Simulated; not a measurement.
Li2O: input, output and frames of a trajectory

All numbers below come from DFT PBE, scalar-relativistic, plane waves, PAW. Cutoff 420 eV, shifted (0.5, 0.5, 0.5 steps) 2×2×2 k-points, Fermi–Dirac smearing of 0.039 eV. The mesh is coarse. No spin polarisation.

18 atoms, starting at 1.01 times the perfect crystal's volume (space group Fm-3m, the cell as given, not relaxed at this level); Nosé–Hoover thermostat at 450 K, fixed cell; 110 steps of 3 fs. The run is short and not equilibrated. The time step is on the long side.

The run converged.

Command:
```bash
dft run input.yaml --threads 4 --pin off --max-ram 5120MiB --backend cpu --events-out ev --progress --plain --runs-dir out
```

Input:
```yaml
crystal:
  lattice:
    - [2.3171728138, -4.6343456277, -2.3171728138]
    - [4.6343456277, -2.3171728138, 2.3171728138]
    - [-2.3171728138, -4.6343456277, 2.3171728138]
  atoms:
    - { symbol: Li, position: [0.5416666667, 0.6666666667, 0.375] }
    - { symbol: Li, position: [0.375, 0.0, 0.875] }
    - { symbol: Li, position: [0.2083333333, 0.3333333333, 0.375] }
    - { symbol: Li, position: [0.0416666667, 0.6666666667, 0.875] }
    - { symbol: Li, position: [0.875, 0.0, 0.375] }
    - { symbol: Li, position: [0.7083333333, 0.3333333333, 0.875] }
    - { symbol: Li, position: [0.9583333333, 0.3333333333, 0.125] }
    - { symbol: Li, position: [0.7916666667, 0.6666666667, 0.625] }
    - { symbol: Li, position: [0.625, 1.0, 0.125] }
    - { symbol: Li, position: [0.4583333333, 0.3333333333, 0.625] }
    - { symbol: Li, position: [0.2916666667, 0.6666666667, 0.125] }
    - { symbol: Li, position: [0.125, 0.0, 0.625] }
    - { symbol: O, position: [0.8333333333, 0.3333333333, 0.5] }
    - { symbol: O, position: [0.6666666667, 0.6666666667, 0.0] }
    - { symbol: O, position: [0.5, 0.0, 0.5] }
    - { symbol: O, position: [0.3333333333, 0.3333333333, 0.0] }
    - { symbol: O, position: [0.1666666667, 0.6666666667, 0.5] }
    - { symbol: O, position: [0.0, 0.0, 0.0] }
basis:
  ecutwfc: 420
kpoints:
  mp_grid: { grid: [2, 2, 2], shift: [0.5, 0.5, 0.5] }
hamiltonian:
  xc: pbe
scf:
  occupations: { method: fermi_dirac, width: 0.0388 }
  lower_state_search: "off"
  convergence: { dr2_threshold: 1.0e-07 }
output:
  forces: true
  stress: true
md:
  timestep: 3.0
  n_steps: 110
  ensemble: nvt_nose_hoover
  temperature: 450.0
  initial_velocities: maxwell_boltzmann
  seed: 67953
```

Output (its end):
```
...
SCF converged after 6 iterations
Free energy (F): -5877.827393 eV
Harris-Foulkes:  -5877.827394 eV  (|F-HF|=1.76e-8)
Internal energy: -5877.827393 eV  (E = F + TS)
E sigma→0 (E₀):  -5877.827393 eV
Fermi energy:    5.671738 eV
--- Per-component energies (eV) ---
  E_band       = -1046.888348
  E_kinetic    = 1338.706958
  E_local      = -3478.734750  (includes V_loc(G=0)·N_el)
  E_nonlocal   = -107.740047
  E_hartree    = 1158.600629
  E_xc         = -585.699159
  E_vxc        = -749.568689  (∫ρ·V_xc dr)
  E_paw        = -1201.648263  (= ΣΔE_a)
  E_vpaw       = -366.773403  (= ΣTr[D̂ρ^β])
  E_aug_tail   = 0.014921  (compensation charges beyond the density's cutoff)
  E_ewald      = -3001.327683
  E_smearing   = -0.000000  (= −TS)
  E_closure    = -0.000000  (closes the sum)
  Σ components = -5877.827393   (vs F -5877.827393, Δ=0.00e0)
--- Forces (eV/Å), atoms counted from 1 ---
  atom   1  Li    -1.00176132    -0.33969212    -0.34446798
  atom   2  Li    -0.49852732     0.92670293    -0.52381222
  atom   3  Li     0.35046767    -0.65045585     0.43876420
  atom   4  Li     0.02058450    -0.24336693     0.19379125
  atom   5  Li     0.13444662    -0.22949706     0.64418673
  atom   6  Li     0.13058700     0.19527961    -0.16849477
  atom   7  Li    -0.59428327     0.22189035     0.27815733
  atom   8  Li     0.29373534     0.42623168     0.24887489
  atom   9  Li     0.03707421    -0.04185699    -0.23665417
  atom  10  Li     0.87105586     0.26925491     0.27156198
  atom  11  Li    -0.61383234    -0.06594470    -0.36069267
  atom  12  Li    -1.52476334     1.37767839     1.53570599
  atom  13  O     -1.11789309     0.30169570     0.43361025
  atom  14  O      0.26982387    -0.27557773     0.20775987
  atom  15  O      2.05966280    -0.62800379    -1.85204718
  atom  16  O      1.08732404    -1.09423535    -0.79684395
  atom  17  O      0.06148323     0.16406202    -0.54876579
  atom  18  O      0.03478098    -0.31419522     0.57940102
  max |Σ_I F_I| component: 3.48e-5 eV/Å
--- Stress (GPa, compression-positive) ---
        2.639666      -1.201506      -0.849480
       -1.201539       3.217941       1.428854
       -0.849471       1.428882       3.164242
  P = ⅓ Tr σ = 3.0073 GPa (30.073 kbar)
--- MD trajectory: 110 steps, t = 0.0 → 330.0 fs ---
  final state: T = 298.8 K   F+E_penalty+E_count = -5877.82739349 eV   E_kin = 0.656560 eV
  conserved energy: peak-to-peak 2.126e-2 eV (1.181e-3 eV/atom) over 330.0 fs
```

Frames along the run (Å, eV/Å; dE is the potential energy from the first frame):

```xyz
18
Lattice="2.317 -4.634 -2.317 4.634 -2.317 2.317 -2.317 -4.634 2.317" Properties=species:S:1:pos:R:3:forces:R:3 pbc="T T T" time_fs=0.00 dE_eV=0.0000 T_K=450
Li    3.476   -5.793    1.159    0.000    0.001    0.000
Li   -1.159   -5.793    1.159    0.000    0.001    0.000
Li    1.159   -3.476    1.159    0.000    0.001    0.000
Li    1.159   -5.793    3.476    0.000    0.001    0.000
Li    1.159   -5.793   -1.159    0.000    0.001    0.000
Li    1.159   -8.110    1.159    0.000    0.001    0.000
Li    3.476   -5.793   -1.159    0.000   -0.001    0.000
Li    3.476   -8.110    1.159    0.000   -0.001    0.000
Li    5.793   -5.793    1.159    0.000   -0.001    0.000
Li    1.159   -5.793    1.159    0.000   -0.001    0.000
Li    3.476   -3.476    1.159    0.000   -0.001    0.000
Li   -1.159   -3.476    1.159    0.000   -0.001    0.000
O     2.317   -6.952    0.000    0.000    0.000    0.000
O     4.634   -4.634    0.000    0.000    0.000    0.000
O     0.000   -4.634    0.000    0.000    0.000    0.000
O     2.317   -2.317    0.000    0.000    0.000    0.000
O     2.317   -4.634    2.317    0.000    0.000    0.000
O     0.000    0.000    0.000    0.000    0.000    0.000
18
Lattice="2.317 -4.634 -2.317 4.634 -2.317 2.317 -2.317 -4.634 2.317" Properties=species:S:1:pos:R:3:forces:R:3 pbc="T T T" time_fs=30.00 dE_eV=0.4973 T_K=231
Li    3.604   -5.580    1.127   -0.283   -0.515    0.152
Li   -1.125   -5.910    1.135   -0.050    0.221   -0.159
Li    1.080   -3.569    1.059    0.208    0.444    0.492
Li    1.086   -5.661    3.515    0.192   -0.265   -0.301
Li    1.039   -5.870   -1.050    0.287    0.034   -0.172
Li    1.320   -8.213    1.139   -0.410    0.360    0.026
Li    3.412   -5.890   -1.264   -0.060    0.035    0.395
Li    3.476   -7.978    1.070    0.109    0.097    0.219
Li    6.019   -5.841    1.136   -0.512   -0.047    0.064
Li    1.241   -5.787    1.214   -0.146   -0.310    0.011
Li    3.452   -3.320    1.221   -0.152   -0.199   -0.093
Li   -1.247   -3.616    1.158    0.109    0.377   -0.139
O     2.329   -6.919   -0.041   -0.262   -0.163    0.254
O     4.680   -4.624   -0.040   -0.069    0.115    0.352
O    -0.053   -4.677    0.097    0.239    0.106   -0.724
O     2.320   -2.370    0.020    0.090    0.240   -0.289
O     2.242   -4.543    2.338    0.465   -0.543   -0.165
O    -0.011   -0.023   -0.001    0.242    0.011    0.078
18
Lattice="2.317 -4.634 -2.317 4.634 -2.317 2.317 -2.317 -4.634 2.317" Properties=species:S:1:pos:R:3:forces:R:3 pbc="T T T" time_fs=60.00 dE_eV=0.4809 T_K=274
Li    3.506   -5.748    1.172   -0.069    0.210   -0.147
Li   -1.155   -5.841    1.151   -0.069    0.050    0.144
Li    1.130   -3.485    1.305   -0.045   -0.203   -0.668
Li    1.135   -5.700    3.397    0.147   -0.094    0.440
Li    1.207   -5.832   -1.126   -0.142    0.089   -0.114
Li    1.087   -8.046    1.161    0.089   -0.662   -0.084
Li    3.508   -5.718   -1.131   -0.077   -0.136   -0.227
Li    3.445   -7.944    1.217   -0.032   -0.633    0.118
Li    5.729   -5.905    1.168    0.554    0.584   -0.281
Li    1.163   -5.920    1.201    0.142    0.745   -0.363
Li    3.417   -3.423    1.179    0.354   -0.079   -0.101
Li   -1.210   -3.434    1.113    0.179   -0.484    0.299
O     2.228   -7.007    0.071    0.774    0.360   -0.566
O     4.660   -4.630    0.024   -0.206    0.007   -0.307
O     0.053   -4.607   -0.092   -0.575   -0.374    0.842
O     2.352   -2.317   -0.050   -0.475    0.186    0.764
O     2.366   -4.686    2.271   -0.434    0.489    0.263
O     0.019   -0.012   -0.003   -0.115   -0.055   -0.012
18
Lattice="2.317 -4.634 -2.317 4.634 -2.317 2.317 -2.317 -4.634 2.317" Properties=species:S:1:pos:R:3:forces:R:3 pbc="T T T" time_fs=90.00 dE_eV=0.7481 T_K=207
Li    3.355   -5.932    1.195    0.365   -0.018    0.170
Li   -1.105   -5.658    1.307   -0.003   -0.116   -0.259
Li    1.258   -3.413    1.124   -0.169   -0.161    0.518
Li    1.314   -5.927    3.469   -0.539    0.257   -0.602
Li    1.178   -5.742   -1.314   -0.197   -0.020    0.320
Li    1.034   -8.150    1.163    0.331    0.351   -0.041
Li    3.552   -5.877   -1.079   -0.268    0.499    0.198
Li    3.416   -8.351    1.244    0.234    0.761   -0.446
Li    5.698   -5.582    1.130   -0.105   -0.597    0.144
Li    1.149   -5.618    0.978    0.331   -0.827    0.649
Li    3.566   -3.593    1.075   -0.442    0.302    0.455
Li   -1.005   -3.498    1.199   -0.275    0.505   -0.142
O     2.384   -6.976   -0.015   -0.641   -0.093    0.033
O     4.525   -4.648   -0.021    0.553   -0.095    0.239
O    -0.022   -4.652    0.009    0.084    0.278   -0.233
O     2.245   -2.216    0.083    0.644   -0.794   -0.988
O     2.349   -4.661    2.327   -0.032    0.004   -0.281
O     0.001    0.044   -0.025    0.130   -0.235    0.265
18
Lattice="2.317 -4.634 -2.317 4.634 -2.317 2.317 -2.317 -4.634 2.317" Properties=species:S:1:pos:R:3:forces:R:3 pbc="T T T" time_fs=120.00 dE_eV=0.4806 T_K=371
Li    3.512   -5.994    1.233   -0.048    0.672   -0.324
Li   -1.137   -5.668    1.219   -0.045   -0.319   -0.057
Li    1.213   -3.505    1.171   -0.208    0.188   -0.425
Li    1.135   -5.915    3.320    0.089    0.198    0.737
Li    1.053   -5.617   -1.145    0.328   -0.279    0.040
Li    1.214   -8.079    1.140   -0.394   -0.229    0.119
Li    3.392   -5.662   -1.085    0.088   -0.445   -0.006
Li    3.446   -8.199    1.116   -0.026   -0.254    0.418
Li    5.779   -5.698    1.089    0.370    0.129    0.074
Li    1.255   -5.878    1.171   -0.467    0.417   -0.396
Li    3.475   -3.572    1.222    0.234   -0.013   -0.418
Li   -1.121   -3.265    1.144   -0.145   -0.513    0.072
O     2.346   -6.938   -0.039    0.074   -0.034    0.457
O     4.616   -4.645    0.021    0.009    0.012   -0.275
O    -0.039   -4.669    0.088    0.258    0.346   -0.556
O     2.363   -2.383   -0.078   -0.081    0.353    0.418
O     2.300   -4.619    2.291    0.086   -0.283    0.332
O    -0.020    0.020    0.031   -0.123    0.056   -0.209
18
Lattice="2.317 -4.634 -2.317 4.634 -2.317 2.317 -2.317 -4.634 2.317" Properties=species:S:1:pos:R:3:forces:R:3 pbc="T T T" time_fs=150.00 dE_eV=0.5330 T_K=385
Li    3.582   -5.624    1.123   -0.234   -0.618    0.348
Li   -1.152   -5.839    1.113   -0.014    0.190    0.230
Li    1.015   -3.486    1.103    0.384   -0.001    0.455
Li    1.041   -5.750    3.542    0.299   -0.243   -0.497
Li    1.189   -5.805   -1.009   -0.428    0.091   -0.620
Li    1.210   -8.159    1.142    0.332    0.126    0.000
Li    3.352   -5.826   -1.157    0.423   -0.041   -0.072
Li    3.507   -8.002    1.211   -0.015   -0.058   -0.515
Li    5.972   -5.771    1.173   -0.673   -0.435   -0.235
Li    1.141   -5.803    1.211    0.395   -0.047    0.150
Li    3.422   -3.443    1.165    0.033    0.052    0.212
Li   -1.353   -3.518    1.150    0.416    0.076   -0.232
O     2.288   -6.921    0.072    0.225   -0.073   -0.612
O     4.716   -4.625   -0.020   -0.483    0.177    0.125
O     0.028   -4.547   -0.048   -0.270   -0.513    0.350
O     2.397   -2.422   -0.072   -0.631    0.833    0.590
O     2.282   -4.680    2.312    0.027    0.502    0.176
O    -0.017   -0.050   -0.005    0.215   -0.016    0.147
18
Lattice="2.317 -4.634 -2.317 4.634 -2.317 2.317 -2.317 -4.634 2.317" Properties=species:S:1:pos:R:3:forces:R:3 pbc="T T T" time_fs=180.00 dE_eV=0.7639 T_K=314
Li    3.454   -5.660    1.173    0.180   -0.007   -0.028
Li   -1.166   -5.928    1.119    0.121    0.016    0.190
Li    1.117   -3.472    1.249    0.052    0.200   -0.879
Li    1.157   -5.683    3.502   -0.167   -0.039   -0.012
Li    1.194   -6.047   -1.270    0.409    0.568    0.507
Li    1.333   -8.214    1.111   -0.588    0.325   -0.080
Li    3.484   -5.824   -1.131   -0.212    0.257   -0.027
Li    3.585   -7.924    0.987   -0.006   -0.153    1.019
Li    5.740   -5.925    1.166    0.446    0.138    0.093
Li    1.227   -5.717    1.138   -0.542   -0.367   -0.038
Li    3.463   -3.350    1.153   -0.079   -0.012   -0.271
Li   -1.163   -3.731    1.112   -0.255    0.569    0.307
O     2.335   -6.955   -0.034   -0.310    0.060    0.559
O     4.619   -4.614   -0.004    0.028   -0.208    0.252
O    -0.019   -4.585   -0.004    0.203   -0.498   -0.242
O     2.213   -2.218    0.154    1.040   -0.848   -0.945
O     2.266   -4.576    2.367    0.193   -0.604   -0.744
O     0.063   -0.105   -0.043   -0.510    0.601    0.339
18
Lattice="2.317 -4.634 -2.317 4.634 -2.317 2.317 -2.317 -4.634 2.317" Properties=species:S:1:pos:R:3:forces:R:3 pbc="T T T" time_fs=210.00 dE_eV=0.8697 T_K=312
Li    3.371   -5.778    1.233    0.191   -0.118   -0.500
Li   -1.165   -5.893    1.304   -0.370    0.225   -0.508
Li    1.261   -3.386    1.028   -0.318   -0.579    0.873
Li    1.153   -5.670    3.381    0.195   -0.172    0.225
Li    1.269   -5.846   -1.250   -0.513   -0.162    0.204
Li    1.038   -7.943    1.116    0.719   -1.001   -0.226
Li    3.467   -5.638   -1.111    0.132   -0.117    0.477
Li    3.511   -8.099    1.309   -0.352   -0.065   -0.674
Li    5.726   -5.982    1.142   -0.338    0.495   -0.195
Li    0.985   -5.914    1.091    1.079    1.006   -0.279
Li    3.480   -3.377    1.079    0.245   -0.383    0.270
Li   -1.100   -3.465    1.180   -0.069   -0.393   -0.001
O     2.301   -6.979    0.017    0.233    0.217   -0.429
O     4.585   -4.630    0.085    0.451   -0.107   -0.336
O     0.014   -4.793    0.023   -0.121    1.113   -0.039
O     2.403   -2.317   -0.060   -1.088    0.345    0.907
O     2.374   -4.625    2.229   -0.332    0.240    0.769
O    -0.014    0.084    0.060    0.257   -0.544   -0.538
18
Lattice="2.317 -4.634 -2.317 4.634 -2.317 2.317 -2.317 -4.634 2.317" Properties=species:S:1:pos:R:3:forces:R:3 pbc="T T T" time_fs=240.00 dE_eV=0.7995 T_K=394
Li    3.462   -5.994    1.153    0.247    0.509    0.388
Li   -1.187   -5.681    1.195    0.472   -0.246    0.201
Li    1.170   -3.559    1.295    0.054    0.841   -0.772
Li    1.283   -5.966    3.396   -0.555    0.382   -0.182
Li    0.982   -5.721   -1.122    0.583   -0.017   -0.475
Li    1.147   -8.185    1.083   -0.538    0.486    0.446
Li    3.547   -5.864   -1.002   -0.059    0.096   -0.930
Li    3.319   -8.261    1.194    0.669    0.219   -0.050
Li    5.704   -5.628    1.100    0.701   -0.455    0.547
Li    1.325   -5.619    1.058   -0.761   -0.916    0.186
Li    3.537   -3.601    1.175   -0.255    0.202   -0.024
Li   -1.113   -3.425    1.176   -0.028    0.218   -0.314
O     2.351   -6.943   -0.031   -0.329   -0.327    0.523
O     4.670   -4.641    0.003   -0.843    0.081   -0.062
O    -0.040   -4.588   -0.012    0.257   -0.315    0.338
O     2.285   -2.276    0.012    0.281   -0.328   -0.042
O     2.349   -4.653    2.332   -0.200    0.019   -0.112
O    -0.031    0.062   -0.037    0.305   -0.449    0.333
18
Lattice="2.317 -4.634 -2.317 4.634 -2.317 2.317 -2.317 -4.634 2.317" Properties=species:S:1:pos:R:3:forces:R:3 pbc="T T T" time_fs=270.00 dE_eV=1.0387 T_K=332
Li    3.686   -5.811    1.073   -0.737   -0.681    0.116
Li   -1.002   -5.626    1.107   -0.442   -0.007   -0.145
Li    1.102   -3.352    1.075   -0.019   -0.591    0.813
Li    1.054   -5.900    3.509    0.221    0.062    0.060
Li    1.200   -5.589   -1.250   -0.797   -0.538    1.029
Li    1.151   -8.199    1.236    0.406    0.240   -0.347
Li    3.369   -5.767   -1.318    0.681   -0.601    0.956
Li    3.452   -8.232    1.041   -0.363    0.391    0.348
Li    5.965   -5.638    1.212   -0.856   -0.310   -0.385
Li    1.228   -5.929    1.227    0.317    0.685   -0.129
Li    3.457   -3.656    1.233    0.034    0.363   -0.302
Li   -1.213   -3.316    1.108    0.139   -0.302    0.307
O     2.296   -6.971    0.061   -0.044    0.147   -0.394
O     4.561   -4.673   -0.062    0.737    0.110    0.233
O     0.070   -4.470    0.048   -0.082   -0.663   -0.729
O     2.273   -2.329    0.082    0.639    0.164   -0.793
O     2.225   -4.653    2.380    0.688    0.051   -0.364
O     0.042   -0.155   -0.048   -0.520    1.479   -0.275
18
Lattice="2.317 -4.634 -2.317 4.634 -2.317 2.317 -2.317 -4.634 2.317" Properties=species:S:1:pos:R:3:forces:R:3 pbc="T T T" time_fs=300.00 dE_eV=0.9831 T_K=415
Li    3.328   -5.824    1.146    0.926    0.522    0.340
Li   -1.200   -5.743    1.080    0.317   -0.305    0.404
Li    1.181   -3.608    1.217   -0.344    0.619   -0.651
Li    1.090   -5.752    3.497    0.145   -0.037   -0.072
Li    1.094   -5.918   -0.923    0.255    0.466   -1.143
Li    1.197   -8.089    1.140   -0.216   -0.350    0.119
Li    3.471   -5.861   -1.083   -0.121    0.276   -0.558
Li    3.497   -8.032    1.184   -0.026   -0.402   -0.235
Li    5.728   -5.850    1.091    0.349    0.125    0.354
Li    1.216   -5.726    1.289   -0.625   -0.636   -0.374
Li    3.458   -3.378    1.137    0.253   -0.387    0.330
Li   -1.315   -3.403    1.271    0.549   -0.152   -0.528
O     2.278   -6.935    0.028    0.673   -0.363   -0.012
O     4.664   -4.663    0.009   -0.479    0.217   -0.272
O     0.082   -4.716   -0.082   -0.883    0.695    1.048
O     2.461   -2.388   -0.121   -1.058    0.876    1.091
O     2.328   -4.584    2.311   -0.143   -0.346    0.336
O    -0.041    0.109   -0.027    0.428   -0.818   -0.177
18
Lattice="2.317 -4.634 -2.317 4.634 -2.317 2.317 -2.317 -4.634 2.317" Properties=species:S:1:pos:R:3:forces:R:3 pbc="T T T" time_fs=330.00 dE_eV=1.3502 T_K=299
Li    3.569   -5.671    1.285   -1.002   -0.340   -0.344
Li   -1.187   -5.983    1.280   -0.499    0.927   -0.524
Li    1.186   -3.388    1.098    0.350   -0.650    0.439
Li    1.287   -5.679    3.370    0.021   -0.243    0.194
Li    1.226   -5.866   -1.341    0.134   -0.229    0.644
Li    1.098   -8.196    1.190    0.131    0.195   -0.168
Li    3.653   -5.831   -1.047   -0.594    0.222    0.278
Li    3.412   -8.123    1.117    0.294    0.426    0.249
Li    5.743   -5.887    1.137    0.037   -0.042   -0.237
Li    0.949   -5.906    0.974    0.871    0.269    0.272
Li    3.576   -3.342    1.165   -0.614   -0.066   -0.361
Li   -0.954   -3.684    1.133   -1.525    1.378    1.536
O     2.455   -6.992   -0.096   -1.118    0.302    0.434
O     4.597   -4.588    0.027    0.270   -0.276    0.208
O    -0.202   -4.710    0.112    2.060   -0.628   -1.852
O     2.236   -2.215    0.075    1.087   -1.094   -0.797
O     2.360   -4.597    2.335    0.061    0.164   -0.549
O    -0.028    0.086   -0.038    0.035   -0.314    0.579
```

Wall time of the runs with 18 atoms in the input: PBE single point, 1 s; PBE dynamics run, 94 s. They ran on 4 threads (processor not recorded). This isn't a like-for-like benchmark. The program was a development build.
